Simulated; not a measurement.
PbF2 with Br replacing F: gradients before and after relaxing the atoms

Start: a supercell of PbF2 (space group Pnma) built from a structure deposited in the COD, with all atoms left at the host's positions.

```cif
data_Pb8BrF15
_symmetry_space_group_name_H-M 'Cm'
_symmetry_Int_Tables_number 8
_cell_length_a 12.8538
_cell_length_b 7.7820
_cell_length_c 9.9805
_cell_angle_alpha 90.000
_cell_angle_beta 130.087
_cell_angle_gamma 90.000
loop_
_atom_site_label
_atom_site_type_symbol
_atom_site_symmetry_multiplicity
_atom_site_Wyckoff_symbol
_atom_site_fract_x
_atom_site_fract_y
_atom_site_fract_z
Pb1 Pb 2 a 0.9455 0.0000 0.8970
Pb2 Pb 2 a 0.4455 0.0000 0.8970
Pb3 Pb 4 b 0.3045 0.2500 0.1030
Pb5 Pb 4 b 0.7015 0.7500 0.3970
Pb7 Pb 2 a 0.0485 0.0000 0.6030
Pb8 Pb 2 a 0.0485 0.5000 0.6030
Br Br 2 a 0.2615 0.0000 0.9150
F10 F 2 a 0.2615 0.5000 0.9150
F11 F 4 b 0.4885 0.7500 0.0850
F13 F 4 b 0.9035 0.7500 0.4150
F15 F 2 a 0.8465 0.0000 0.5850
F16 F 2 a 0.8465 0.5000 0.5850
F17 F 2 a 0.6925 0.0000 0.1860
F18 F 2 a 0.1925 0.0000 0.1860
F19 F 4 b 0.5575 0.2500 0.8140
F21 F 4 b 0.2435 0.2500 0.6860
F23 F 2 a 0.0065 0.0000 0.3140
F24 F 2 a 0.5065 0.0000 0.3140
```

One atom of each set is listed; the run and its k-mesh use a cell of 24 atoms with edges of 8.57, 9.98, 7.51 Å.

The numbers come from a DFT calculation (PBE, plane waves and PAW, scalar-relativistic, 420 eV cutoff, Γ-centred 3×3×3 k-points, Fermi–Dirac smearing 0.01 eV).

The largest force at the start is 4.4 eV/Å. Relaxing the ions at fixed cell moves them by 0.598 Å at most (atom 2, Pb) and 0.292 Å rms. End positions:

Pb1 (0.9559, 0.0000, 0.9010)
Pb2 (0.4974, 0.0000, 0.9089)
Pb3 (0.3163, 0.2522, 0.1282)
Pb5 (0.6914, 0.7476, 0.3959)
Pb7 (0.0153, 0.0000, 0.5585)
Pb8 (0.0638, 0.5000, 0.6176)
Br (0.2718, 0.0000, 0.8929)
F10 (0.2690, 0.5000, 0.9421)
F11 (0.4934, 0.7478, 0.0739)
F13 (0.9009, 0.7293, 0.4343)
F15 (0.8303, 0.0000, 0.5684)
F16 (0.8257, 0.5000, 0.5826)
F17 (0.7243, 0.0000, 0.2076)
F18 (0.1961, 0.0000, 0.1535)
F19 (0.5621, 0.2665, 0.8442)
F21 (0.1941, 0.2701, 0.6342)
F23 (0.0171, 0.0000, 0.3156)
F24 (0.5171, 0.0000, 0.3299)

| site | moved (Å) | first shell before | first shell after | V_zz before (10²¹ V/m²) | η before |
| --- | --- | --- | --- | --- | --- |
| Pb1 | 0.112 | 9 F at 2.48–2.84 Å | 7 F at 2.42–2.68 Å | -7.83 | 0.49 |
| Pb2 | 0.598 | 1 Br at 2.48 Å; also 8 F at 2.49–2.84 Å | 6 F at 2.47–2.58 Å, 1 Br at 2.80 Å | -32.2 | 0.44 |
| Pb3 | 0.193 | 1 Br at 2.51 Å; also 8 F at 2.48–2.84 Å | 2 F at 2.47–2.50 Å, 1 Br at 2.82 Å; also 6 F at 2.61–2.81 Å | -31.9 | 0.18 |
| Pb5 | 0.125 | 9 F at 2.48–2.84 Å | 7 F at 2.36–2.72 Å; also 2 F at 2.93–3.12 Å | -6.74 | 0.46 |
| Pb7 | 0.368 | 1 Br at 2.49 Å; also 8 F at 2.48–2.84 Å | 4 F at 2.41–2.44 Å, 1 Br at 2.80 Å | -34.3 | 0.08 |
| Pb8 | 0.151 | 9 F at 2.48–2.84 Å | 9 F at 2.38–3.08 Å | -8.06 | 0.21 |
| Br | 0.322 | 4 Pb at 2.48–2.51 Å | 4 Pb at 2.80–2.82 Å | 5.91 | 0.35 |
| F10 | 0.221 | 4 Pb at 2.48–2.51 Å | 4 Pb at 2.47–2.68 Å; also 1 Pb at 3.29 Å | 0.94 | 0.12 |
| F11 | 0.160 | 4 Pb at 2.48–2.51 Å | 4 Pb at 2.42–2.66 Å | 1.42 | 0.35 |
| F15 | 0.163 | 4 Pb at 2.48–2.51 Å | 4 Pb at 2.44–2.59 Å | 1.56 | 0.26 |
| F16 | 0.253 | 4 Pb at 2.48–2.51 Å | 4 Pb at 2.45–2.85 Å | 1.11 | 0.70 |
| F18 | 0.356 | 5 Pb at 2.57–2.84 Å | 3 Pb at 2.42–2.61 Å; also 2 Pb at 3.12 Å | 1.77 | 0.66 |
| F19 | 0.296 | 5 Pb at 2.57–2.84 Å | 3 Pb at 2.47–2.61 Å; also 2 Pb at 3.08–3.10 Å | 1.69 | 0.57 |
| F21 | 0.522 | 5 Pb at 2.57–2.84 Å | 2 Pb at 2.36–2.38 Å, angle 116°; also 1 Pb at 2.83 Å | -1.55 | 0.91 |
| F23 | 0.127 | 5 Pb at 2.57–2.84 Å | 5 Pb at 2.44–2.77 Å | -1.63 | 0.85 |
| F24 | 0.126 | 5 Pb at 2.57–2.84 Å | 5 Pb at 2.53–2.81 Å | 1.57 | 0.86 |

(1) How do the gradients change?

Answers

(1) 

| site | V_zz after | η after | change of V_zz |
| --- | --- | --- | --- |
| Pb1 | 6.29 | 0.15 | – |
| Pb2 | -10.99 | 0.30 | +21.18 |
| Pb3 | -17.83 | 0.85 | +14.11 |
| Pb5 | -10.35 | 0.50 | -3.61 |
| Pb7 | -12.39 | 0.15 | +21.89 |
| Pb8 | -5.10 | 0.80 | – |
| Br | -7.67 | 0.74 | – |
| F10 | -1.71 | 0.47 | – |
| F11 | -2.67 | 0.57 | – |
| F15 | -1.40 | 0.26 | – |
| F16 | -4.13 | 0.58 | – |
| F18 | 1.70 | 0.96 | – |
| F19 | 1.72 | 0.28 | – |
| F21 | 3.22 | 0.20 | +4.77 |
| F23 | -1.47 | 0.15 | – |
| F24 | 0.59 | 0.86 | – |

The largest change of V_zz along a kept axis is on Pb7, from -34.3 to -12.39. In per cent, |V_zz| changes by -66 to +54 on Pb (all sites that start above 0.5, bar those whose gradient vanishes or changes sign or whose main axis turns by over 40°). Where |V_zz| stays above 0.1 and the axes keep their order, η moves most on F21, from 0.91 to 0.20. On Pb2 V_xx and V_yy change places (or their axes turn by over 50°), so the two values of η hide a larger change. V_zz changes sign on F21 (axis turned by 35°). On Pb8, Pb1, Br, F18, F19, F23, F24, F15 and 5 more sites (not all in the table) the largest principal value lies along another axis in the second run, so the two V_zz can't be compared directly. The table leaves out 2 of the 18 sites, with |V_zz| up to 1.55; their tensors move by 1.38 at most along any direction. The statements above cover all sites. The host's own positions weren't relaxed first, so part of the change far from the defect can be the host's relaxation.

The defect repeats with the cell of 24 atoms, so it feels its images: sites between two images don't show the values beside a lone defect, and zeros or small values of η there can come from the images' arrangement. F and Pb carry a gradient in the pure host already, so the values there aren't the defect's effect alone. Spin–orbit coupling is left out, which by the program's warning shifts gradients at and beside heavy atoms such as Pb by some per cent, and by up to a factor of two.
Before: The cell keeps the host's lattice, where the PBE pressure is 9 GPa. The neighbours have not yet relaxed around the defect (largest force 4.4 eV/Å), so the values at and beside it are those of a strained start, not of the defect in a real crystal.
After: The relaxation keeps the site symmetry m of the start, so the impurity can move only within its mirror plane; a start off the site could end lower. The cell keeps the host's lattice, where the PBE pressure is 8 GPa.

Run times: of two timed runs behind this (inputs of 24 atoms), the shorter took 1.8 min of wall time and the longer 9.2 min, on one thread of Arm Neoverse V2. Launch command: `dft run input.yaml --threads 1 --pin off --max-ram 3072MiB --backend cpu --events-out ev --progress --plain --runs-dir out`. The machines were shared with other jobs. The program was a development build.
